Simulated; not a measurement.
Crystal: MnS.

```xyz
2
Lattice="0.0000 2.4735 2.4735 2.4735 0.0000 2.4735 2.4735 2.4735 0.0000" Properties=species:S:1:pos:R:3 pbc="T T T"
Mn    0.0000    0.0000    0.0000
S     3.7102    3.7102    3.7102
```

The cell is a database's computed one.

Base run:

```yaml
Program: an electronic-structure code
Functional: revPBE
Potentials_or_basis: built-in PAW
Cutoff: "420 eV (not typed: the program's choice for these potentials)"
k_mesh: 9 × 9 × 9
Occupations: fermi-dirac, width 0.05 eV
Spin: collinear spin, ferromagnetic start
Starting_moments: "[4.0, 0.0] μB"
```

Its results: band gap on the k mesh none (metal or under the smearing width); pressure 5.4 GPa; net moment 0.22 μB per cell; site moments Mn +0.19; S -0.00 μB.

Problem. The run is repeated on the same cell with these changes: functional from revPBE to r2SCAN; cutoff from 420 eV (not typed: the program's choice for these potentials) to 500 eV (not typed: the program's choice for these potentials). What comes out?

Solution. Band gap on the k mesh none (metal or under the smearing width); pressure 33.4 GPa; net moment 3.69 μB per cell; site moments Mn +3.14; S +0.03 μB.

Caveats: semilocal functionals often make such compounds metallic where correlation or magnetic order opens a gap, which also shifts bond lengths; the PAW data sets come from PBE, with cores solved anew for the run's functional, which leaves a small shift of forces and pressure; the moment fell far below its start of 4 μB, so a state of higher moment may lie lower in energy (some runs); the starting moments weren't kept (some runs); the magnetic or orbital state may not be the lowest (some runs); the pressure on the cell as given is tens of GPa (some runs); a cell with one magnetic atom can't hold antiferromagnetic order, which such compounds often take (some runs).

Wall times with 2 atoms in the input: revPBE band structure, 22 s; r2SCAN band structure, 31 s. They ran on 2 threads of Intel Xeon at 2.5 GHz (Skylake/Cascade Lake). Launch command: `dft run input.yaml --threads 2 --pin off --max-ram 5632MiB --backend cpu --events-out ev --progress --plain --runs-dir out`. Each time covers all that its run computed. The hosts were shared, so the times are rough. The program was a development build.
